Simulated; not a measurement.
# Na2Te: element swaps in one structure, part 3 of 4

What happens to the structure of Na2Te under Na → Li, Te → O; Na → Rb? Each swap replaces an element on all its sites; cell and atoms are relaxed again.

DFT r2SCAN, scalar-relativistic, plane waves, PAW.

## 6. Full relaxation (Li2O)

The COD entry's cell or inner coordinates are ideal or old and differ from later refinements, so a difference from it is no clean test against experiment.

Input file input.yaml:

```yaml
crystal:
  lattice:
    - [0.0, 2.286526103, 2.286526103]
    - [2.286526103, 0.0, 2.286526103]
    - [2.286526103, 2.286526103, 0.0]
  atoms:
    - { symbol: Li, position: [0.25, 0.25, 0.25] }
    - { symbol: Li, position: [0.75, 0.75, 0.75] }
    - { symbol: O, position: [0.0, 0.0, 0.0] }
basis:
  ecutwfc: 500
kpoints:
  mp_grid: { grid: [8, 8, 8] }
hamiltonian:
  xc: r2scan
scf:
  occupations: { method: gaussian, width: 0.02 }
output:
  forces: true
  stress: true
  eigenvalues: true
relax:
  adjacent_minimum: "off"
  f_tol: 0.01
  max_steps: 60
  cell: { stress_tol: 0.1 }
```

Started as:

```sh
dft run input.yaml --threads 1 --pin off --max-ram 2560MiB --backend cpu --events-out ev --progress --plain --runs-dir out
```

The log of the run, cut to the lines that bear on the results:

```text
Warning: RAYON_NUM_THREADS=1 ignored (pool sized by the plan → 1); use --threads N
[...]
Pseudopotentials: kind: paw
Pseudopotential: Li, paw, valence charge 3, recommended cutoff 500 eV (meta_gga), Li.paw
Pseudopotential: O, paw, valence charge 6, recommended cutoff 500 eV (meta_gga), O.paw
Functional definition: r2SCAN
[...]
Crystal: 3 atoms, lattice volume = 23.909 Å³
[...]
--- Relaxed structure (1 steps of the walk, 1 accepted, 1 SCFs on fresh bases) ---
  F+E_penalty+E_count = -982.19690224 eV   max|allowed force component| = 1.388e-17 eV/Å   (the final SCF, on the basis selected at the relaxed cell)
  cell:  # Å, volume = 23.9088 Å³
    - [0.0, 2.286526103, 2.286526103]
    - [2.286526103, 0.0, 2.286526103]
    - [2.286526103, 2.286526103, 0.0]
  atoms:
    - { symbol: Li, position: [0.25, 0.25, 0.25] }
    - { symbol: Li, position: [0.75, 0.75, 0.75] }
    - { symbol: O, position: [0.0, 0.0, 0.0] }
```

It took 2.5 s on 1 thread of Arm Neoverse V2, shared host; peak memory 0.32 GiB.

Relaxation path:

| step | energy from step 1 (eV/cell) | largest force component (eV/Å) | pressure (GPa) | volume (Å³) |
| --- | --- | --- | --- | --- |
| 1 | 0.0000 | 0.0000 | -0.01 | 23.91 |
| 2 | 0.0000 | 0.0000 | -0.01 | 23.91 |

Step 1 is the start. Step 2 repeats the geometry before it on a plane-wave basis chosen anew for that cell, so its energy need not be comparable with the rows above.

Lengths and angles in the start's conventional setting:

|  | before | after | change |
| --- | --- | --- | --- |
| a (Å) | 4.573 | 4.573 | 0.0 % |
| b (Å) | 4.573 | 4.573 | 0.0 % |
| c (Å) | 4.573 | 4.573 | 0.0 % |
| volume (Å³/atom) | 7.97 | 7.97 | 0.0 % |
| shortest distance (Å) | 1.980 | 1.980 | 0.0 % |
| space group (0.01 Å) | Fm-3m | Fm-3m | same |

The run keeps the 48 symmetry operations of the start, so it could not have lowered the symmetry.

## 7. Seeking the band edges (Li2O)

input.yaml, as its differences from that of step 6:

```diff
@@ -13,2 +13,3 @@
   mp_grid: { grid: [8, 8, 8] }
+  band_path: { path: [VBM, CBM], npoints: 2 }
 hamiltonian:
@@ -21,6 +22,7 @@
   eigenvalues: true
-relax:
-  adjacent_minimum: "off"
-  f_tol: 0.01
-  max_steps: 60
-  cell: { stress_tol: 0.1 }
+checkpoint:
+  read: start.run
+  write: ck
+  compress: false
+  write_wavefunctions: false
+  write_every: 100000
```

Started as:

```sh
dft run input.yaml --threads 1 --pin off --max-ram 2560MiB --backend cpu --events-out ev --progress --plain --runs-dir out
```

The log of the run, cut to the lines that bear on the results:

```text
[...]
SCF converged after 2 iterations
Free energy (F): -982.196902 eV
[...]
E sigma→0 (E₀):  -982.196902 eV
Fermi energy:    5.616610 eV
[...]
--- Forces (eV/Å), atoms counted from 1 ---
  atom   1  Li    -0.00000000    -0.00000000     0.00000000
  atom   2  Li     0.00000000    -0.00000000     0.00000000
  atom   3  O     -0.00000000     0.00000000    -0.00000000
[...]
--- Stress (GPa, compression-positive) ---
       -0.011006      -0.000000      -0.000000
       -0.000000      -0.011006      -0.000000
       -0.000000      -0.000000      -0.011006
  P = ⅓ Tr σ = -0.0110 GPa (-0.110 kbar)
--- Band table (eV; the first three rows and the last of 29) ---
  k-point 0: bands = ["-41.3688", "-41.0185", "-13.7189", "2.7332", "2.7332", "2.7332", "8.9353", "15.9713", "15.9713", "15.9713"]
[...]
```

Wall time 3 s (1 thread of Arm Neoverse V2, shared host); peak memory 0.31 GiB.

The edges found: valence top at (0.000, 0.000, 0.000), conduction bottom at (0.000, 0.500, 0.500), gap 5.767 eV.

## 8. The substitution Na → Rb

The start of Rb2Te: fractional positions of relaxed Na2Te, cell scaled by 1.156, a guess from tabulated radii.

## 9. A first look at the start (Rb2Te)

Input file input.yaml:

```yaml
crystal:
  lattice:
    - [0.0, 4.2055852169, 4.2055852169]
    - [4.2055852169, 0.0, 4.2055852169]
    - [4.2055852169, 4.2055852169, 0.0]
  atoms:
    - { symbol: Rb, position: [0.25, 0.25, 0.25] }
    - { symbol: Rb, position: [0.75, 0.75, 0.75] }
    - { symbol: Te, position: [0.0, 0.0, 0.0] }
basis:
  ecutwfc: 500
kpoints:
  mp_grid: { grid: [4, 4, 4] }
hamiltonian:
  xc: r2scan
scf:
  occupations: { method: gaussian, width: 0.1 }
output:
  forces: true
  stress: true
  eigenvalues: true
```

Started as:

```sh
dft run input.yaml --threads 1 --pin off --max-ram 2560MiB --backend cpu --events-out ev --progress --plain --runs-dir out
```

The log of the run:

```text
Warning: RAYON_NUM_THREADS=1 ignored (pool sized by the plan → 1); use --threads N
[... 2 set-up lines as earlier in the session ...]
Pseudopotential: Rb, paw, valence charge 9, recommended cutoff 500 eV (meta_gga), Rb.paw
Pseudopotential: Te, paw, valence charge 16, recommended cutoff 500 eV (meta_gga), Te.paw
[... 6 set-up lines as earlier in the session ...]
Crystal: 3 atoms, lattice volume = 148.768 Å³
Basis set: ecut = 500 eV, 3767 PW (Γ), exchange–correlation on 180×180×180 points (64 copies of the dense FFT grid, shifted against one another)
Bands: 21, of which v1, the nominal top of the filled ones, is band 17 counted from 1 (16 counted from 0)
[... 1 set-up line as earlier in the session ...]
Space group: Fm-3m (ITA 225), of the structure as read, at distance tolerance 5.3e-5 Å
k-points: 8 of 64
Non-local potential: Rb, projectors of the file, l = 0: 3, l = 1: 2, l = 2: 2
Non-local potential: Te, projectors of the file, l = 0: 2, l = 1: 2, l = 2: 2, l = 3: 2
[... 1 set-up line as earlier in the session ...]
PAW frozen core: Rb, regenerated for the run's functional (the file was generated under x = pbe(κ = 0.804, μ = 0.2195149727645171), c = pbe(β = 0.06672455060314922))
PAW frozen core: Te, regenerated for the run's functional (the file was generated under x = pbe(κ = 0.804, μ = 0.2195149727645171), c = pbe(β = 0.06672455060314922))
PAW one-centre angular grid: Rb, 302 points (default); XC on 160 Gauss nodes
PAW one-centre angular grid: Te, 590 points (default); XC on 160 Gauss nodes
[... 3 set-up lines as earlier in the session ...]
SCF iter   1: F=—  HF=-13554.397784 eV  |F-HF|=—  |Δ(HF+E_count)|=         —  Δρ=2.67e-3  dr2=7.58e-3  dr2_τ=2.40e-3  ethr=1.77e-3  ⟨swp⟩=6.8  Hψ=863  notcnv=0
preconditioner: auto → Resta (q_TF=auto, 2.133 Å⁻¹)  ε∞=2.2  [insulator: Δε(μ)=2.473 eV  Ē_g=12.369 eV  σ=0.100 eV  W_gap=1.00  n_scr=26 (ndim 8)  ℏωp=13.6 eV  f_vac=0.177  D(μ)=0.00/eV (n_scr^D=0)  ε∞_Penn≈2.2]
SCF iter   2: F=—  HF=-13554.421551 eV  |F-HF|=—  |Δ(HF+E_count)|=   2.38e-2  Δρ=1.72e-3  dr2=2.14e-3  dr2_τ=1.53e-4  ethr=2.23e-5  ⟨swp⟩=2.1  Hψ=361  notcnv=0
SCF iter   3: F=—  HF=-13554.422253 eV  |F-HF|=—  |Δ(HF+E_count)|=   7.02e-4  Δρ=2.95e-4  dr2=1.31e-4  dr2_τ=5.15e-5  ethr=6.30e-6  ⟨swp⟩=2.0  Hψ=309  notcnv=0
SCF iter   4: F=—  HF=-13554.422226 eV  |F-HF|=—  |Δ(HF+E_count)|=   2.72e-5  Δρ=1.13e-4  dr2=1.47e-5  dr2_τ=2.74e-6  ethr=3.84e-7  ⟨swp⟩=2.0  Hψ=304  notcnv=0
SCF iter   5: F=—  HF=-13554.422295 eV  |F-HF|=—  |Δ(HF+E_count)|=   6.92e-5  Δρ=4.91e-5  dr2=2.03e-6  dr2_τ=1.23e-6  ethr=4.33e-8  ⟨swp⟩=2.0  Hψ=304  notcnv=0
SCF iter   6: F=-13554.422296 eV  HF=-13554.422296 eV  |F-HF|=4.94e-8  |Δ(HF+E_count)|=   1.34e-6  Δρ=6.14e-6  dr2=6.71e-8  dr2_τ=8.70e-10  ethr=2.94e-10  ⟨swp⟩=6.0  Hψ=1039  notcnv=0
SCF 1 converged in 6 iterations: F = -13554.422296 eV  dr2 = 6.71e-8
SCF converged after 6 iterations
Free energy (F): -13554.422296 eV
Harris-Foulkes:  -13554.422296 eV  (|F-HF|=4.94e-8)
Internal energy: -13554.422296 eV  (E = F + TS)
E sigma→0 (E₀):  -13554.422296 eV
Fermi energy:    4.100410 eV
--- Per-component energies (eV) ---
  E_band       = -509.279383
  E_kinetic    = 568.081678
  E_local      = -3042.748469  (includes V_loc(G=0)·N_el)
  E_nonlocal   = 34.614744
  E_hartree    = 1395.214834
  E_xc         = -365.775299
  E_vxc        = -415.101923  (∫ρ·V_xc dr)
  E_paw        = -9956.827906  (= ΣΔE_a)
  E_vpaw       = -467.887591  (= ΣTr[D̂ρ^β])
  E_aug_tail   = -0.000038  (compensation charges beyond the density's cutoff)
  E_vtau       = 23.324514  (kinetic-family band-sum trace: ∫τ·v_τ [+ j·A + Jᵃ·Aᵃ] dr)
  E_ewald      = -2186.972841
  E_core_change = -0.008999  (= ΣΔE_core)
  E_smearing   = -0.000000  (= −TS)
  E_closure    = 0.000000  (closes the sum)
  Σ components = -13554.422296   (vs F -13554.422296, Δ=0.00e0)
--- Forces (eV/Å), atoms counted from 1 ---
  atom   1  Rb     0.00000000     0.00000000     0.00000000
  atom   2  Rb     0.00000000    -0.00000000    -0.00000000
  atom   3  Te    -0.00000000     0.00000000    -0.00000000
  max |Σ_I F_I| component: 9.25e-17 eV/Å
--- Stress (GPa, compression-positive) ---
        0.701727      -0.000000       0.000000
       -0.000000       0.701727      -0.000000
       -0.000000      -0.000000       0.701727
  P = ⅓ Tr σ = 0.7017 GPa (7.017 kbar)
--- Band table (eV; the first three rows and the last of 8) ---
  k-point 0: bands = ["-32.0354", "-32.0354", "-32.0354", "-32.0305", "-32.0305", "-24.4139", "-24.3681", "-8.0540", "-8.0540", "-8.0540", "-7.8566", "-7.8566", "-7.8566", "-5.9193", "2.6635", "2.6635", "2.6635", "5.2842", "7.7224", "7.7224", "9.8862"]
  k-point 1: bands = ["-32.0354", "-32.0354", "-32.0354", "-32.0305", "-32.0305", "-24.4069", "-24.3745", "-8.0566", "-8.0291", "-8.0291", "-7.9448", "-7.8891", "-7.8891", "-5.7914", "2.4250", "2.7362", "2.7362", "6.2327", "7.8230", "7.8230", "8.7486"]
  k-point 2: bands = ["-32.0354", "-32.0354", "-32.0354", "-32.0305", "-32.0305", "-24.3905", "-24.3904", "-8.1017", "-7.9783", "-7.9700", "-7.9700", "-7.9558", "-7.9558", "-5.6778", "2.3163", "2.8109", "2.8109", "7.2981", "7.4034", "8.0306", "8.0306"]
  k-point 7: bands = ["-32.0354", "-32.0354", "-32.0354", "-32.0305", "-32.0305", "-24.3902", "-24.3902", "-8.2667", "-8.1324", "-7.9703", "-7.9703", "-7.8105", "-7.8082", "-5.6247", "2.5088", "2.5088", "2.8984", "6.2626", "8.0982", "8.0982", "8.7907"]
```

It took 4.4 s on 1 thread of Arm Neoverse V2, shared host; peak memory 0.72 GiB.

From the probe: pressure 0.7 GPa, largest force 0.00 eV/Å, gap on this mesh 2.38 eV. The gap decides the next run's mesh: 6×6×6 points and a smearing of 0.02 eV.

[end of part 3 of 4]
